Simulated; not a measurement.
**ZnCdSeS (P3m1)**

The calculation used an electronic-structure code, DFT PBE, scalar-relativistic, plane waves, PAW.

Plane waves to 420 eV, a k mesh through Γ of 12×12×6 on the computed 4-atom cell and Gaussian smearing (0.02 eV); no spin polarisation.

The structure is relaxed at this level of theory with its symmetry kept. Whether it is the stable form of this composition wasn't checked.

```
Zn Cd Se S
1.0
     4.08891    0.00000    0.00000
    -2.04446    3.54110    0.00000
     0.00000    0.00000    6.82969
Zn Cd Se S
1 1 1 1
Direct
  0.33333 0.66667 0.99025
  0.00000 0.00000 0.51757
  0.33333 0.66667 0.35277
  0.00000 0.00000 0.89140
```

Question: Formation energy from the elements' standard states (uncorrected)?

Answer: -0.646 eV/atom.

Question: Kohn–Sham band gap?

Answer: 0.60 eV, direct at Γ.

Question: Löwdin character of the top 1 eV of the valence band?

Answer: Se 4p 77 %, S 3p 14 %.

Question: Löwdin character of the lowest 1 eV of the conduction band?

Answer: Zn 4s 40 %, Cd 5s 15 %, S 3p 13 %, S 3s 12 %, Se 4p 9 %, unprojected 4 %.

Question: Electron masses at the edge by Cartesian direction of the standard setting (m_e; degenerate bands sorted by energy; no spin-orbit coupling)?

Answer: x: 0.095; y: 0.095; z: 0.11.

Question: Hole masses at the edge by Cartesian direction of the standard setting (m_e; degenerate bands sorted by energy; no spin-orbit coupling)?

Answer: x: 1.4, 0.095; y: 1.4, 0.095; z: 2.5, 2.5.

Question: Bulk modulus?

Answer: 52 GPa.

Question: Its pressure derivative?

Answer: 4.3.

Question: Bader charges (e)?

Answer: Zn (1 in the cell) 0.87, Cd (1 in the cell) 0.74, Se (1 in the cell) -0.73, S (1 in the cell) -0.87.

Run times: 13 of the runs behind this (inputs of 2 to 32 atoms) needed 9.8 s to 4.9 min of wall time each (median 3.6 min), on 1 to 10 threads of Arm Neoverse N1 or Intel Xeon Platinum 8259CL (Skylake/Cascade Lake), where recorded. For example: PBE fixed-volume relaxation (5 runs), 3.6 to 4.3 min each on one thread; PBE cell relaxation, 4.5 min on one thread; PBE single point, 4.9 min on one thread. Each time covers all that its run computed. Some hosts were shared, and the program was a development build.
